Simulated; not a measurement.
## CdCu₂SnSe₄: input and output

input.yaml

```yaml
crystal:
  lattice:
    - [0.0, 5.811238, 0.0]
    - [5.811238, 0.0, 0.0]
    - [2.905619, 2.905619, -5.679995]
  atoms:
    - { symbol: Se, position: [0.39975, 0.39975, 0.7247] }
    - { symbol: Se, position: [0.60025, 0.12445, 0.2753] }
    - { symbol: Se, position: [0.87555, 0.87555, 0.7247] }
    - { symbol: Se, position: [0.12445, 0.60025, 0.2753] }
    - { symbol: Sn, position: [0.5, 0.5, 0.0] }
    - { symbol: Cd, position: [0.0, 0.0, 0.0] }
    - { symbol: Cu, position: [0.75, 0.25, 0.5] }
    - { symbol: Cu, position: [0.25, 0.75, 0.5] }
  symmetry: { tolerance: 0.0003 }
kpoints:
  mp_grid: { grid: [5, 5, 5], shift: [0, 0, 0] }
  band_path:
    path:
      - [0.0, 0.0, 0.0]
      - [0.5, 0.5, 0.5]
      - [0.5, 0.5, 0.25]
      - [0.0, 0.5, 0.0]
      - [0.0, 0.0, 0.0]
      - [0.0, 0.0, -0.5]
      - [0.0, 0.36915672, -0.31542164]
      - [0.0, 0.63084328, 0.31542164]
      - [0.0, 0.0, 0.0]
      - [0.5, 0.5, 0.5]
      - [0.36915672, 0.63084328, 0.5]
    npoints: 6
magnetization:
  spin_polarized: false
scf:
  occupations: { method: gaussian, width: 0.0639 }
  lower_state_search: "off"
  max_iter: 200
hamiltonian:
  pseudopotentials: { kind: paw }
  xc: pbesol
basis:
  ecutwfc: 420
  fft_grid_basis: typed
output:
  forces: true
  stress: true
  eigenvalues: true
  bader: true
  populations: true
  elf: true
  write_potential: true
  volumetric_format: npy
  dos:
    e_range: [-12, 8]
    de: 0.05
    projected: { site_lists: { Cd: [Cd], Cu: [Cu], Se: [Se], Sn: [Sn] } }
checkpoint:
  read: saved_state
```

The saved state is an earlier solution for the same cell, perhaps on another mesh. 

Parts of the output:

```
Pseudopotentials: kind: paw
Pseudopotential: Se, paw, valence charge 16, recommended cutoff 420 eV (normal), Se.paw
Pseudopotential: Sn, paw, valence charge 14, recommended cutoff 420 eV (normal), Sn.paw
Pseudopotential: Cd, paw, valence charge 20, recommended cutoff 420 eV (normal), Cd.paw
Pseudopotential: Cu, paw, valence charge 19, recommended cutoff 420 eV (normal), Cu.paw
Functional definition: PBEsol
  exchange = pbesol_x
  correlation = pbesol_c
Crystal: 8 atoms, lattice volume = 191.816 Å³
Basis set: ecut = 420 eV, 3771 PW (Γ), exchange–correlation on 80×80×96 points (8 copies of the dense FFT grid, shifted against one another)
Bands: 82, of which v1, the nominal top of the filled ones, is band 68 counted from 1 (67 counted from 0)
Symmetry: 8 space group operations
Space group: I-42m (ITA 121), of the structure as read, at distance tolerance 1.7e-3 Å
k-points: 18 of 125 (time reversal used)
Initial density: read from a saved state, or passed on in memory by an earlier SCF of this step, an earlier step, the calling program or the single point that the run made first
Functional: x = pbesol(κ = 0.804, μ = 0.1235), c = pbesol(β = 0.046)
SCF iter   1: F=—  Δρ=7.30e-4  dr2=9.38e-4
SCF iter   2: F=—  Δρ=6.51e-4  dr2=5.09e-4
SCF iter   3: F=—  Δρ=3.33e-4  dr2=2.05e-4
SCF iter   4: F=—  Δρ=1.25e-4  dr2=3.92e-5
SCF iter   5: F=—  Δρ=3.95e-5  dr2=4.43e-6
SCF iter   6: F=—  Δρ=1.41e-5  dr2=4.75e-7
SCF iter   7: F=—  Δρ=1.24e-5  dr2=2.07e-7
SCF iter   8: F=-49010.7469 eV  Δρ=1.66e-6  dr2=4.33e-9
Free energy (F): -49010.7469 eV
Harris-Foulkes:  -49010.7469 eV  (|F-HF|=3.36e-9)
Internal energy: -49010.7461 eV  (E = F + TS)
E sigma→0 (E₀):  -49010.7465 eV
Entropy (-TS):   -0.0008 eV (-0.100 meV/atom)
Fermi energy:    8.9222 eV
--- Per-component energies (eV) ---
  E_band       = -3108.8371
  E_kinetic    = 1769.3360
  E_local      = -25878.1392  (includes V_loc(G=0)·N_el)
  E_nonlocal   = -1560.6983
  E_hartree    = 12227.5944
  E_xc         = -1142.8400
  E_vxc        = -937.1812  (∫ρ·V_xc dr)
  E_paw        = -18822.9191  (= ΣΔE_a)
  E_vpaw       = -957.3334  (= ΣTr[D̂ρ^β])
  E_aug_tail   = -0.0019  (compensation charges beyond the density's cutoff)
  E_ewald      = -15608.1510
  E_core_change = 5.0730  (= ΣΔE_core)
  E_smearing   = -0.0008  (= −TS)
--- Forces (eV/Å), atoms counted from 1 ---
  atom   1  Se    -0.4981    -0.4981     0.6003
  atom   2  Se    -0.4981     0.4981    -0.6003
  atom   3  Se     0.4981     0.4981     0.6003
  atom   4  Se     0.4981    -0.4981    -0.6003
  atom   5  Sn     0.0000     0.0000     0.0000
  atom   6  Cd     0.0000     0.0000     0.0000
  atom   7  Cu     0.0000     0.0000     0.0000
  atom   8  Cu     0.0000     0.0000     0.0000
--- Stress (GPa, compression-positive) ---
        0.6150       0.0000       0.0000
        0.0000       0.6150       0.0000
        0.0000       0.0000       1.1979
  P = ⅓ Tr σ = 0.8093 GPa (8.093 kbar)
--- Löwdin populations: 8 sites ---
  site symbol       q [e]
     0     Se     16.5749
     1     Se     16.5749
     2     Se     16.5749
     3     Se     16.5749
     4     Sn     13.3345
     5     Cd     18.8122
     6     Cu     18.4507
     7     Cu     18.4507
  spilling = 0.0048 (of n_electrons = 136.0000)
--- Bader charges: 8 sites ---
  site symbol  charge [e]  shift [e]
     0     Se     -0.6168     0.0017
     1     Se     -0.6168     0.0017
     2     Se     -0.6168     0.0017
     3     Se     -0.6168     0.0017
     4     Sn      1.1350     0.0008
     5     Cd      0.6709     0.0023
     6     Cu      0.3306     0.0019
     7     Cu      0.3306     0.0019
```

Absolute energies hang on the potentials; compare differences alone.

Origin: a database entry at a rescaled volume.

Time and hardware: the run behind this (8 atoms in its input) took 3.6 min on one thread (processor not recorded). The program was a development build.
